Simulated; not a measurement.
**WS2: single point**

Aim: for WS2, 2 runs in a chain (single point).

The COD entry's cell or inner coordinates are ideal or old and differ from later refinements, so a difference from it is no clean test against experiment.

Program: the unnamed code. Level of theory: DFT HSE06, scalar-relativistic, plane waves, PAW, and further levels as typed in the inputs. These are calculated values, not measurements.

**1. The starting structure**

Symmetry: P6_3/mmc, No. 194, hexagonal system. The conventional cell has a = 3.180 Å, b = 3.180 Å, c = 12.500 Å, α = 90.00°, β = 90.00°, γ = 120.00°. W (site symmetry -6m2) is surrounded by 6 S at 2.41 Å. Around S (site symmetry 3m) lie 3 W at 2.41 Å.

Coordinates:

```cif
data_structure
_symmetry_space_group_name_H-M 'P 1'
_symmetry_Int_Tables_number 1
_cell_length_a 3.1800
_cell_length_b 3.1800
_cell_length_c 12.5000
_cell_angle_alpha 90.000
_cell_angle_beta 90.000
_cell_angle_gamma 120.000
_cell_volume 109.47
loop_
_atom_site_label
_atom_site_type_symbol
_atom_site_fract_x
_atom_site_fract_y
_atom_site_fract_z
_atom_site_occupancy
W1 W 0.33333 0.66667 0.25000 1
W2 W 0.66667 0.33333 0.75000 1
S1 S 0.33333 0.66667 0.62500 1
S2 S 0.66667 0.33333 0.12500 1
S3 S 0.33333 0.66667 0.87500 1
S4 S 0.66667 0.33333 0.37500 1
```

The structure rests on an entry of the Crystallography Open Database; cell or positions may have been set otherwise for this series.

**2. Single point: WS2, no spin**

The input, input.yaml:

```yaml
crystal:
  lattice:
    - [3.18, 0.0, 0.0]
    - [-1.59, 2.753960784, 0.0]
    - [0.0, 0.0, 12.5]
  atoms:
    - { symbol: W, position: [0.3333333333, 0.6666666667, 0.25] }
    - { symbol: W, position: [0.6666666667, 0.3333333333, 0.75] }
    - { symbol: S, position: [0.3333333333, 0.6666666667, 0.625] }
    - { symbol: S, position: [0.6666666667, 0.3333333333, 0.125] }
    - { symbol: S, position: [0.3333333333, 0.6666666667, 0.875] }
    - { symbol: S, position: [0.6666666667, 0.3333333333, 0.375] }
scf:
  occupations: { method: fixed }
output:
  forces: false
  stress: false
  eigenvalues: true
  eigenstates:
    kpoints:
      - [0.3333333333333, 0.3333333333333, 0]
      - [0, 0, 0]
      - [0.3333333333333, 0.3333333333333, 0.5]
    e_range: [-2.5, 3]
  write_density: true
  write_potential: true
  elf: true
  volumetric_format: npy
kpoints:
  mp_grid: { grid: [6, 6, 1] }
hamiltonian:
  xc: hse06
```

Launch:

```
$ dft run input.yaml --threads 8 --pin off --max-ram 32768MiB --backend cpu --events-out ev --progress --plain --runs-dir out
```

Output:

```text
Warning: RAYON_NUM_THREADS=8 ignored (pool sized by the plan → 8); use --threads N
Engine: dft, x86_64-unknown-linux-gnu
Pseudopotentials: kind: paw
Pseudopotential: W, paw, valence charge 14, recommended cutoff 420 eV (normal), W.paw
Pseudopotential: S, paw, valence charge 6, recommended cutoff 420 eV (normal), S.paw
Functional definition: HSE06
  parameter a = 0.25
  parameter omega = 0.11/bohr
  exchange = pbe_x - a*pbe_x_sr(omega) + a*exact_x_sr(omega)
  correlation = pbe_c
davidson cushion auto → on  (no smearing: the cushion is to keep the highest requested band from converging to the state above it; pin scf.eigensolver.cushion to override)
Crystal: 6 atoms, lattice volume = 109.470 Å³
Basis set: ecut = 420 eV, 2129 PW (Γ)
Bands: 32, of which v1, the nominal top of the filled ones, is band 26 counted from 1 (25 counted from 0)
Symmetry: 24 space group operations
Space group: P63/mmc (ITA 194), of the structure as read, at distance tolerance 4.8e-5 Å
k-points: 7 of 36
Non-local potential: W, projectors of the file, l = 0: 3, l = 1: 2, l = 2: 2, l = 3: 1
Non-local potential: S, projectors of the file, l = 0: 2, l = 1: 2, l = 2: 2
PAW form: soft (Blöchl's): semilocal exchange-correlation on the pseudo side does not see the compensation charge
PAW frozen core: W, regenerated for the run's functional, and the local potential with it (the file was generated under x = pbe(κ = 0.804, μ = 0.2195149727645171), c = pbe(β = 0.06672455060314922))
PAW frozen core: S, regenerated for the run's functional, and the local potential with it (the file was generated under x = pbe(κ = 0.804, μ = 0.2195149727645171), c = pbe(β = 0.06672455060314922))
PAW one-centre angular grid: W, 590 points (default); XC on 64 Gauss nodes
PAW one-centre angular grid: S, 110 points (default); XC on 64 Gauss nodes
Initial density: superposition of atomic densities (neutral atoms: chi_scale 0, normalization atom), corrected by the library's trained network
Initial wavefunctions: pseudopotential atomic-orbital guess
Functional: x = pbe(κ = 0.804, μ = 0.2195149727645171), c = pbe(β = 0.06672455060314922), warm-up for x = pbe(κ = 0.804, μ = 0.2195149727645171) + 0.25 (exact − pbe) at short range (hse, ω = 0.20786987370883472 Å⁻¹), c = pbe(β = 0.06672455060314922); HSE06 as pw.x's `hse` composes it (authors' and Libxc's form: `xc: wpbeh`)
SCF iter   1: F=—  HF=-24382.754970 eV  |F-HF|=—  |Δ(HF+E_count)|=         —  Δρ=5.68e-3  dr2=1.71e-2  ethr=1.77e-3  ⟨swp⟩=6.4  Hψ=986  notcnv=0
preconditioner: auto → none  [insulator: Δε(μ)=1.029 eV  Ē_g=8.430 eV  n_scr=26 (ndim 8)  ℏωp=21.3 eV  f_vac=0.025]
SCF iter   2: F=—  HF=-24382.763480 eV  |F-HF|=—  |Δ(HF+E_count)|=   8.51e-3  Δρ=3.49e-3  dr2=2.38e-2  ethr=3.29e-5  ⟨swp⟩=4.0  Hψ=718  notcnv=0
SCF iter   3: F=—  HF=-24382.763548 eV  |F-HF|=—  |Δ(HF+E_count)|=   6.78e-5  Δρ=2.41e-3  dr2=1.19e-2  ethr=3.29e-5  ⟨swp⟩=3.9  Hψ=605  notcnv=0
SCF iter   4: F=—  HF=-24382.763550 eV  |F-HF|=—  |Δ(HF+E_count)|=   2.95e-6  Δρ=1.21e-3  dr2=2.29e-3  ethr=2.30e-5  ⟨swp⟩=2.3  Hψ=499  notcnv=0  defer=1
iter 5 solved again at ethr=1.24e-7 eV; its pass at ethr=4.41e-6 eV (dr2=6.47e-5 eV) is discarded
SCF iter   5: F=-24382.763845 eV  HF=-24382.763853 eV  |F-HF|=7.05e-6  |Δ(HF+E_count)|=   3.02e-4  Δρ=2.57e-4  dr2=6.26e-5  ethr=1.24e-7  ⟨swp⟩=3.3  Hψ=1092  notcnv=0  defer=1
SCF 1 stopped early in 5 iterations: F = -24382.763845 eV  dr2 = 6.26e-5
Initial density: handed on by an earlier stage of this run
Initial wavefunctions: those handed on with the density
Functional: x = pbe(κ = 0.804, μ = 0.2195149727645171) + 0.25 (exact − pbe) at short range (hse, ω = 0.20786987370883472 Å⁻¹), c = pbe(β = 0.06672455060314922); HSE06 as pw.x's `hse` composes it (authors' and Libxc's form: `xc: wpbeh`)
Exchange kernel: α = 0.2500, screened, ω = 0.2079 Å⁻¹, Wigner–Seitz truncation, v(0) = 1025.2894 eV·Å³, q-mesh 6×6×1, nearest image of the exchange supercell L = 12.50 Å, pair-density grid 15×15×60, without the augmentation charges, whose exchange is taken in its separable form by FFT convolution over the k-point mesh (sized by the pseudopotential files, 20×20×90 at the most), smooth part of the exact exchange by density-matrix convolution
Frozen-core exchange: fock
SCF iter   1: F=—  HF=-24386.861010 eV  |F-HF|=—  |Δ(HF+E_count)|=         —  Δρ=6.89e-3  dr2=9.23e-2  ethr=1.20e-6  ⟨swp⟩=6.6  Hψ=1180  notcnv=0
preconditioner: auto → none  [insulator: Δε(μ)=1.535 eV  Ē_g=9.852 eV  n_scr=26 (ndim 8)  ℏωp=21.3 eV  f_vac=0.022]
SCF iter   2: F=—  HF=-24386.858471 eV  |F-HF|=—  |Δ(HF+E_count)|=   2.54e-3  Δρ=5.55e-3  dr2=1.26e-1  ethr=1.20e-6  ⟨swp⟩=5.6  Hψ=1041  notcnv=0
SCF iter   3: F=—  HF=-24386.836302 eV  |F-HF|=—  |Δ(HF+E_count)|=   2.22e-2  Δρ=1.88e-3  dr2=5.09e-3  ethr=1.20e-6  ⟨swp⟩=5.0  Hψ=923  notcnv=0
SCF iter   4: F=—  HF=-24386.848393 eV  |F-HF|=—  |Δ(HF+E_count)|=   1.21e-2  Δρ=1.24e-3  dr2=1.67e-3  ethr=1.20e-6  ⟨swp⟩=4.1  Hψ=789  notcnv=0
SCF iter   5: F=—  HF=-24386.847941 eV  |F-HF|=—  |Δ(HF+E_count)|=   4.52e-4  Δρ=4.09e-4  dr2=1.14e-4  ethr=1.20e-6  ⟨swp⟩=3.6  Hψ=642  notcnv=0
SCF iter   6: F=—  HF=-24386.848319 eV  |F-HF|=—  |Δ(HF+E_count)|=   3.78e-4  Δρ=1.55e-4  dr2=3.18e-5  ethr=1.51e-7  ⟨swp⟩=3.4  Hψ=676  notcnv=0
SCF iter   7: F=-24386.848310 eV  HF=-24386.848310 eV  |F-HF|=9.27e-8  |Δ(HF+E_count)|=   8.68e-6  Δρ=1.58e-5  dr2=1.50e-6  ethr=5.85e-8  ⟨swp⟩=3.0  Hψ=567  notcnv=0
SCF 2 stopped early in 7 iterations: F = -24386.848310 eV  dr2 = 1.50e-6
hybrid outer 1: dexx = +1.584e-2 eV, tail = 1.83e-5 eV
Exchange kernel: α = 0.2500, screened, ω = 0.2079 Å⁻¹, Wigner–Seitz truncation, v(0) = 1025.2894 eV·Å³, q-mesh 6×6×1, nearest image of the exchange supercell L = 12.50 Å, pair-density grid 15×15×60, without the augmentation charges, whose exchange is taken in its separable form by FFT convolution over the k-point mesh (sized by the pseudopotential files, 20×20×90 at the most), smooth part of the exact exchange by density-matrix convolution
Frozen-core exchange: fock
SCF iter   1: F=—  HF=-24386.848272 eV  |F-HF|=—  |Δ(HF+E_count)|=         —  Δρ=4.87e-5  dr2=1.26e-6  ethr=1.76e-7  ⟨swp⟩=3.0  Hψ=592  notcnv=0
preconditioner: auto → none  [insulator: Δε(μ)=1.580 eV  Ē_g=9.793 eV  n_scr=26 (ndim 8)  ℏωp=21.3 eV  f_vac=0.022]
iter 2 solved again at ethr=1.97e-10 eV; its pass at ethr=2.23e-9 eV (dr2=1.03e-7 eV) is discarded
SCF iter   2: F=—  HF=-24386.848272 eV  |F-HF|=—  |Δ(HF+E_count)|=   4.78e-7  Δρ=1.71e-5  dr2=1.75e-7  ethr=1.97e-10  ⟨swp⟩=2.3  Hψ=1150  notcnv=0
SCF iter   3: F=-24386.848273 eV  HF=-24386.848273 eV  |F-HF|=1.49e-8  |Δ(HF+E_count)|=   8.07e-7  Δρ=5.38e-6  dr2=2.71e-8  ethr=1.97e-10  ⟨swp⟩=4.0  Hψ=665  notcnv=0
SCF 3 converged in 3 iterations: F = -24386.848273 eV  dr2 = 2.71e-8
hybrid outer 2: dexx = +1.198e-6 eV, tail = 6.42e-8 eV, Δε = 1.06e-3 eV (about 5.85e-5 eV left of the loop's levels)
NSCF: frozen V_eff on 3 k-points
hybrid SCF converged: 2 outer / 10 inner (+5 warm-up), last move |dexx| = 1.20e-6 eV, tail = 6.42e-8 eV
Stability not checked: this state was not tested for a lower state beside it, because the functional holds exact exchange (a hybrid, or Hartree-Fock), whose exchange loop this test does not read (fock_operator; see scf.lower_state_search)
Free energy (F): -24386.848273 eV
Frozen-core exchange: fock
Harris-Foulkes:  -24386.848273 eV  (|F-HF|=1.49e-8)
Internal energy: -24386.848273 eV  (E = F + TS)
E sigma→0 (E₀):  -24386.848273 eV
Fermi energy:    10.938831 eV
--- Per-component energies (eV) ---
  E_band       = -484.739458
  E_kinetic    = 1327.813825
  E_local      = -3624.363374  (includes V_loc(G=0)·N_el)
  E_nonlocal   = 115.812376
  E_hartree    = 1439.595352
  E_xc         = -737.726871
  E_vxc        = -661.637150  (∫ρ·V_xc dr)
  E_exx        = -126.575323  (= α·E_x^exact, valence–valence)
  E_paw        = -19587.421954  (= ΣΔE_a)
  E_vpaw       = -268.410072  (= ΣTr[D̂ρ^β])
  E_aug_tail   = -0.000117  (compensation charges beyond the density's cutoff)
  E_ewald      = -3187.763116
  E_core_change = -6.219070  (= ΣΔE_core)
  E_smearing   = -0.000000  (= −TS)
  E_closure    = -0.000000  (closes the sum)
  Σ components = -24386.848273   (vs F -24386.848273, Δ=0.00e0)
--- Band table (eV; the first three rows and the last of 7) ---
  k-point 0: bands = ["-67.5513", "-67.5513", "-30.4422", "-30.4419", "-30.2400", "-30.2400", "-30.2400", "-30.2400", "-6.3019", "-6.0981", "-4.5768", "-4.1832", "2.5536", "3.5655", "6.7944", "6.9368", "6.9368", "6.9508", "6.9508", "8.3632", "8.3632", "8.4121", "8.4121", "9.0493", "9.7531", "10.9388", "13.8792", "13.8792", "13.8882", "13.8882", "13.9355", "13.9355"]
  k-point 1: bands = ["-67.5457", "-67.5457", "-30.4228", "-30.4225", "-30.3481", "-30.3480", "-30.2650", "-30.2650", "-5.8133", "-5.6111", "-4.3793", "-4.0326", "3.1271", "4.1228", "5.8284", "5.8848", "6.1110", "7.0076", "7.3942", "7.4299", "7.6846", "7.7461", "8.2833", "9.1463", "9.6337", "10.0460", "13.1067", "13.5494", "13.7379", "13.7641", "13.7944", "14.0396"]
  k-point 2: bands = ["-67.5346", "-67.5346", "-30.5590", "-30.5588", "-30.3836", "-30.3833", "-30.3147", "-30.3147", "-4.6572", "-4.4869", "-3.9171", "-3.7002", "3.5359", "3.8576", "4.7733", "4.9237", "5.3073", "5.4698", "6.7055", "6.7788", "7.7224", "8.2642", "8.2989", "8.3735", "8.7498", "8.9994", "13.2171", "13.4197", "13.5678", "13.9834", "14.4479", "15.2080"]
  k-point 6: bands = ["-67.5262", "-67.5262", "-30.5460", "-30.5460", "-30.5219", "-30.5218", "-30.3542", "-30.3542", "-3.5054", "-3.5054", "-3.3958", "-3.3958", "3.6842", "3.8288", "4.1329", "4.1329", "5.0733", "5.2851", "5.7765", "5.7765", "6.3784", "6.3784", "7.5782", "7.5782", "10.1695", "10.3471", "12.5670", "12.5670", "13.8226", "15.0204", "15.0359", "15.0359"]
```

It took 9.1 s on 8 threads of AMD EPYC 9R14 (Zen 4), shared host; peak memory 1.2 GiB.

Density in a lattice plane of the grid's cell (edges 3.18 and 12.50 Å, at 0.333 of the third edge), which holds W and S.

Values in e/Å³, 12 rows by 6 columns:
```
0.25 0.37 0.26 0.11 0.07 0.11
0.44 0.50 0.45 0.44 0.61 0.44
0.50 0.26 0.58 4.36 4.16 4.25
0.44 0.50 0.45 0.43 0.54 0.42
0.25 0.37 0.26 0.11 0.07 0.11
0.04 0.03 0.04 0.06 0.07 0.06
0.25 0.09 0.26 0.93 1.19 0.92
0.44 0.24 0.45 1.05 1.07 1.03
0.50 0.99 0.57 0.29 0.25 0.28
0.44 0.24 0.45 1.03 1.01 1.01
0.25 0.09 0.26 0.92 1.19 0.91
0.04 0.03 0.04 0.05 0.07 0.05
```
Columns run along the first of these edges and rows up along the second, over one cell in 6 and 12 even steps from the bottom left corner. Atoms in the plane (fractional): W at (0.67, 0.75), S at (0.67, 0.12), S at (0.67, 0.38).

ELF in the same plane.

Ten even steps from '0' (0.02) to '9' (0.95):
```
464000
776202
776323
252474
232707
252474
777323
776202
464000
000131
404999
716848
717717
212666
242111
212666
717717
716848
404999
000020
```
Columns run along the first of these edges and rows up along the second, over one cell in 6 and 20 even steps from the bottom left corner. Atoms in the plane (fractional): W at (0.67, 0.75), S at (0.67, 0.12), S at (0.67, 0.38).

Both are smooth fields of the valence electrons: close to the nuclei they are not physical.

The highest ELF values outside the cores: 0.96 beside S, off the lines to its neighbours, 0.9 Å from S; 0.87 on the S–W line, 0.8 Å from S; 0.57 between the atoms, 1.8 Å from W.

**3. Single point: HSE06 with spin-orbit coupling**

Edit input.yaml of step 2 so:

```diff
@@ -24,6 +24,2 @@
     e_range: [-2.5, 3]
-  write_density: true
-  write_potential: true
-  elf: true
-  volumetric_format: npy
 kpoints:
@@ -32 +28,4 @@
   xc: hse06
+magnetization:
+  noncollinear: true
+  spin_orbit: true
```

Launch:

```
$ dft run input.yaml --threads 8 --pin off --max-ram 32768MiB --backend cpu --events-out ev --progress --plain --runs-dir out
```

Output, shortened:

```text
Warning: RAYON_NUM_THREADS=8 ignored (pool sized by the plan → 8); use --threads N
[...]
Pseudopotentials: kind: paw_fr
Pseudopotential: W, paw_fr, valence charge 14, recommended cutoff 420 eV (normal), W.paw#standard-fr
Pseudopotential: S, paw_fr, valence charge 6, recommended cutoff 420 eV (normal), S.paw#standard-fr
[... 1 set-up line as earlier in the session ...]
[...]
davidson cushion auto → on  (no smearing: the cushion is to keep the highest requested band from converging to the state above it; pin scf.eigensolver.cushion to override)
non-collinear run that drives no moment, with spin-orbit: no starting moment large enough to seed its density (crystal.atoms[].spin), no starting occupations that ask for one, no magnetisation constraint and no magnetic field, so the semilocal B_xc is pinned to zero
Crystal: 6 atoms, lattice volume = 109.470 Å³
Basis set: ecut = 420 eV, 2129 PW (Γ)
[...]
hybrid outer 2: dexx = +1.712e-6 eV, tail = 2.76e-8 eV, Δε = 3.75e-3 eV (about 1.19e-4 eV left of the loop's levels)
NSCF: frozen V_eff on 3 k-points
hybrid SCF converged: 2 outer / 11 inner (+6 warm-up), last move |dexx| = 1.71e-6 eV, tail = 2.76e-8 eV
Magnetization: |M| = 0.0000 μB,  M = (+0.0000, +0.0000, +0.0000) μB
Absolute magnetization: 0.0000 μB (∫|m|)
  site 0: m = (+0.0000, +0.0000, +0.0000) μB, |m| = 0.0000 μB  (R = 0.99 Å)
  site 1: m = (+0.0000, +0.0000, +0.0000) μB, |m| = 0.0000 μB  (R = 0.99 Å)
  site 2: m = (+0.0000, +0.0000, +0.0000) μB, |m| = 0.0000 μB  (R = 0.99 Å)
  site 3: m = (+0.0000, +0.0000, +0.0000) μB, |m| = 0.0000 μB  (R = 0.99 Å)
  site 4: m = (+0.0000, +0.0000, +0.0000) μB, |m| = 0.0000 μB  (R = 0.99 Å)
  site 5: m = (+0.0000, +0.0000, +0.0000) μB, |m| = 0.0000 μB  (R = 0.99 Å)
Free energy (F): -24398.802746 eV
Frozen-core exchange: fock
[...]
E sigma→0 (E₀):  -24398.802746 eV
Fermi energy:    10.964429 eV
[...]
--- Band table (eV; the first three rows and the last of 7) ---
[...]
```

Wall time 36 s (8 threads of AMD EPYC 9R14 (Zen 4), shared host); peak memory 2.9 GiB.

**4. Summary of results**

```
step                           level  volume (Å³/atom)  pressure (GPa)  energy (eV)  gap on the mesh (eV)   time
   2                           HSE06             18.24             n/a   -24386.848                  1.58  9.1 s
   3  HSE06 with spin-orbit coupling             18.24             n/a   -24398.803                  1.52   36 s
```

Totals of different systems or levels have different zeros; only balanced differences at one level mean anything.

**Reading.** The rows set the runs side by side; convergence of the settings was not tested in this session.
